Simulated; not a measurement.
The system is Fe.

```
Fe
1.0
     0.00000    1.94174    1.96511
     1.49844    0.00000    1.96511
     1.49844    1.94174    0.00000
Fe
1
Cartesian
  0.0000 0.0000 0.0000
```

Base run:

| Property | Result |
| --- | --- |
| Program | unnamed code |
| Functional | PBE |
| Potentials or basis | built-in PAW |
| Cutoff | 420 eV (not typed: the program's choice for these potentials) |
| k mesh | 11 × 11 × 11 |
| Occupations | fermi-dirac, width 0.05 eV |
| Spin | collinear spin, ferromagnetic start |
| Starting moments | [3.0] μB |
| Fixed moment | 3 μB |

Its results: pressure 22.0 GPa; site moments Fe +2.95 μB.

Problem. The run is repeated on the same cell with these changes: fixed moment from 3 μB to 4.5 μB; moments at the start from [3.0] to [4.5]. What comes out?

Solution. Pressure 104.6 GPa; site moments Fe +3.99 μB.

Caveats: the total moment is fixed, so each spin has its own Fermi level; the thresholds are loose for stress; the pressure on the cell as given is tens of GPa (some runs).

Run times: of two timed runs behind this (PBE single point), the shorter took 1.2 s of wall time and the longer 1.8 s, on 2 threads of AMD EPYC 9R45 (Zen 5). The hosts were shared, and the program was a development build.
